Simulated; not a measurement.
**NaAlTe2: ab initio molecular dynamics**

Method: DFT PBE, scalar-relativistic, plane waves, PAW. Settings: plane waves to 420 eV, k-mesh 2×2×2 (shifted by 0.5, 0.5, 0.5 steps), Fermi–Dirac smearing 0.16 eV. The mesh is coarse. Spin–orbit coupling is left out, which matters for the heavy elements here. No spin polarisation.

16 atoms, starting at 1.06 times the perfect crystal's volume (space group I4/mcm, the cell as given, not relaxed at this level); Langevin thermostat and barostat at 1800 K (friction 0.05 fs⁻¹), target pressure 0 GPa; 20 steps of 6 fs. The run is short and not equilibrated. The steps keep the starting cell's plane waves. The time step is on the long side.

First frame:

```yaml
crystal:
  lattice:
    - [0.00000, 0.00000, 6.98492]
    - [8.42648, 0.00000, 0.00000]
    - [0.00000, 8.42648, 0.00000]
  atoms:
    - { symbol: Na, position: [0.75000, 0.00000, 0.00000] }
    - { symbol: Na, position: [0.25000, 0.50000, 0.50000] }
    - { symbol: Na, position: [0.25000, 0.00000, 0.00000] }
    - { symbol: Na, position: [0.75000, 0.50000, 0.50000] }
    - { symbol: Al, position: [0.25000, 0.50000, 0.00000] }
    - { symbol: Al, position: [0.75000, 0.00000, 0.50000] }
    - { symbol: Al, position: [0.25000, 0.00000, 0.50000] }
    - { symbol: Al, position: [0.75000, 0.50000, 0.00000] }
    - { symbol: Te, position: [0.00000, 0.67226, 0.17226] }
    - { symbol: Te, position: [0.50000, 0.17226, 0.67226] }
    - { symbol: Te, position: [0.50000, 0.32774, 0.17226] }
    - { symbol: Te, position: [0.00000, 0.82774, 0.67226] }
    - { symbol: Te, position: [0.00000, 0.17226, 0.32774] }
    - { symbol: Te, position: [0.50000, 0.67226, 0.82774] }
    - { symbol: Te, position: [0.50000, 0.82774, 0.32774] }
    - { symbol: Te, position: [0.00000, 0.32774, 0.82774] }
```

- Mean temperature over the second half: 1875 K
- Mean pressure over the second half (kinetic part included): 0.4 GPa
- Mean potential energy above the perfect crystal (as given, at volume ratio 1; besides heat the difference comes from the volume, 6 % larger, and the crystal's own forces of up to 0.18 eV/Å and pressure of 0.8 GPa; its own run had another smearing, without effect beside its gap): 161 meV/atom
- Mean volume over the second half: 30.82 Å³/atom
- Mean-square drift of Al from first to last step (mean shift of all atoms removed): 0.14 Å²
- Mean-square drift of Na from first to last step (mean shift of all atoms removed): 0.56 Å²
- Mean-square drift of Te from first to last step (mean shift of all atoms removed): 0.08 Å²

Pair distribution functions g(r), second half of the run, up to half the cell's height:

```
r (Å) Al-Al Al-Te Na-Na Na-Te
 2.35    0.0    0.0    0.0    0.0
 2.45    0.0    1.9    0.0    0.0
 2.55    0.0    4.3    1.4    0.0
 2.65    0.0    5.6    2.5    0.6
 2.75    0.0    4.7    1.8    0.7
 2.85    0.0    4.8    1.1    1.5
 2.95    0.0    2.3    0.0    2.0
 3.05    0.0    1.3    0.0    1.3
 3.15    1.4    0.7    0.9    1.0
 3.25    0.4    0.3    1.7    1.6
 3.35    2.8    0.1    0.4    2.6
```

Along the run (potential energy from its first value; pressure with the kinetic part):

| t (fs) | T (K) | ΔE_pot (meV/atom) | P (GPa) |
| --- | --- | --- | --- |
| 0.0 | 1688 | 0.0 | -0.6 |
| 6.0 | 2155 | 5.8 | -0.4 |
| 12.0 | 1733 | 21.4 | -0.5 |
| 18.0 | 1594 | 35.9 | -0.3 |
| 24.0 | 1245 | 46.8 | -0.3 |
| 30.0 | 1679 | 61.6 | 0.0 |
| 36.0 | 1867 | 71.4 | 0.1 |
| 42.0 | 1921 | 76.8 | 0.1 |
| 48.0 | 1700 | 88.4 | 0.0 |
| 54.0 | 1553 | 102.3 | -0.1 |
| 60.0 | 2005 | 123.2 | 0.3 |
| 66.0 | 1461 | 146.1 | 0.3 |
| 72.0 | 1468 | 156.4 | 0.4 |
| 78.0 | 1544 | 146.6 | 0.4 |
| 84.0 | 2067 | 129.0 | 0.3 |
| 90.0 | 2634 | 128.9 | 0.4 |
| 96.0 | 2124 | 147.6 | 0.1 |
| 102.0 | 1921 | 170.2 | 0.2 |
| 108.0 | 1534 | 186.8 | 0.2 |
| 114.0 | 1878 | 193.7 | 0.7 |
| 120.0 | 1989 | 201.2 | 1.0 |

Cost: 1 run of about 18 core-minutes (earlier runs that led there not counted), on Arm Neoverse N1 (shared hosts).